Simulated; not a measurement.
An input and the part of its output that reports the observables at the nuclei.

The cell is a Materials Project structure (computed, not necessarily an observed phase), atoms as given.

```yaml
crystal:
  lattice:
    - [5.6807779735, 0.0, 0.0]
    - [-2.8403889867, 4.9196980383, 0.0]
    - [0.0, 0.0, 13.844206]
  atoms:
    - { symbol: K, position: [0.6666666667, 0.3333333333, 0.907165] }
    - { symbol: K, position: [0.0, 0.0, 0.75] }
    - { symbol: K, position: [0.3333333333, 0.6666666667, 0.092835] }
    - { symbol: K, position: [0.6666666667, 0.3333333333, 0.592835] }
    - { symbol: K, position: [0.3333333333, 0.6666666667, 0.407165] }
    - { symbol: K, position: [0.0, 0.0, 0.25] }
    - { symbol: Sc, position: [0.0, 0.0, 0.0] }
    - { symbol: Sc, position: [0.0, 0.0, 0.5] }
    - { symbol: Si, position: [0.6666666667, 0.3333333333, 0.129048] }
    - { symbol: Si, position: [0.3333333333, 0.6666666667, 0.870952] }
    - { symbol: Si, position: [0.3333333333, 0.6666666667, 0.629048] }
    - { symbol: Si, position: [0.6666666667, 0.3333333333, 0.370952] }
    - { symbol: O, position: [0.175084, 0.824916, 0.907644] }
    - { symbol: O, position: [0.175084, 0.350168, 0.592356] }
    - { symbol: O, position: [0.350168, 0.175084, 0.092356] }
    - { symbol: O, position: [0.824916, 0.649832, 0.407644] }
    - { symbol: O, position: [0.824916, 0.175084, 0.407644] }
    - { symbol: O, position: [0.824916, 0.175084, 0.092356] }
    - { symbol: O, position: [0.175084, 0.824916, 0.592356] }
    - { symbol: O, position: [0.824916, 0.649832, 0.092356] }
    - { symbol: O, position: [0.175084, 0.350168, 0.907644] }
    - { symbol: O, position: [0.350168, 0.175084, 0.407644] }
    - { symbol: O, position: [0.649832, 0.824916, 0.592356] }
    - { symbol: O, position: [0.649832, 0.824916, 0.907644] }
    - { symbol: O, position: [0.3333333333, 0.6666666667, 0.75] }
    - { symbol: O, position: [0.6666666667, 0.3333333333, 0.25] }
kpoints:
  mp_grid: { grid: [5, 5, 2] }
scf:
  occupations: { method: fermi_dirac, width: 0.02 }
hamiltonian:
  xc: pbe
  pseudopotentials: { kind: paw }
output:
  forces: true
  stress: true
  populations: true
  efg:
    quadrupole_moments_barn: { K: 0.0603, Sc: -0.22, O: -0.02558 }
    contact_densities: true
```

```sh
dft run input.yaml --threads 1 --pin off --max-ram 2560MiB --backend cpu --events-out ev --progress --plain --runs-dir out
```

Of the output, the block on the nuclei alone is shown; the set-up, the SCF iterations, energies, forces and stress are cut. One atom of each set with nearly equal values is shown.

```
--- PAW observables at the nuclei: V_zz in 10²¹ V/m², potentials from the cell's mean, atoms counted from 1 ---
  atom   1  K  V_zz =    +4.378413   η = 0.0000   by run symmetry: allowed   C_q = +6.3839 MHz
            electrostatic potential = -2065.946715 V   contact ρ = 34767.221832 e/Å³
  atom   2  K  V_zz =    -4.259756   η = 0.0000   by run symmetry: allowed   C_q = -6.2109 MHz
            electrostatic potential = -2066.039958 V   contact ρ = 34767.038997 e/Å³
  atom   7  Sc V_zz =    -0.050253   η = 0.0000   by run symmetry: allowed   C_q = +0.2673 MHz
            electrostatic potential = -2366.064693 V   contact ρ = 48558.099647 e/Å³
  atom   9  Si V_zz =    +2.572378   η = 0.0000   by run symmetry: allowed
            electrostatic potential = -1357.205375 V   contact ρ = 12802.306455 e/Å³
  atom  13  O  V_zz =    +5.593206   η = 0.0688   by run symmetry: allowed   C_q = -3.4595 MHz
            electrostatic potential = -621.679514 V   contact ρ = 2155.656374 e/Å³
  atom  25  O  V_zz =    +9.487154   η = 0.0000   by run symmetry: allowed   C_q = -5.8680 MHz
            electrostatic potential = -620.591152 V   contact ρ = 2153.847163 e/Å³
```

Hardware: 1 thread of Intel Xeon Platinum 8488C (Sapphire Rapids) (x86_64; 16 cores open to the job, memory cap 2.5 GiB, no GPU), a shared host with a load of 0.3 a core. Wall time 29 s, CPU time 29 s, peak memory 0.92 GiB.
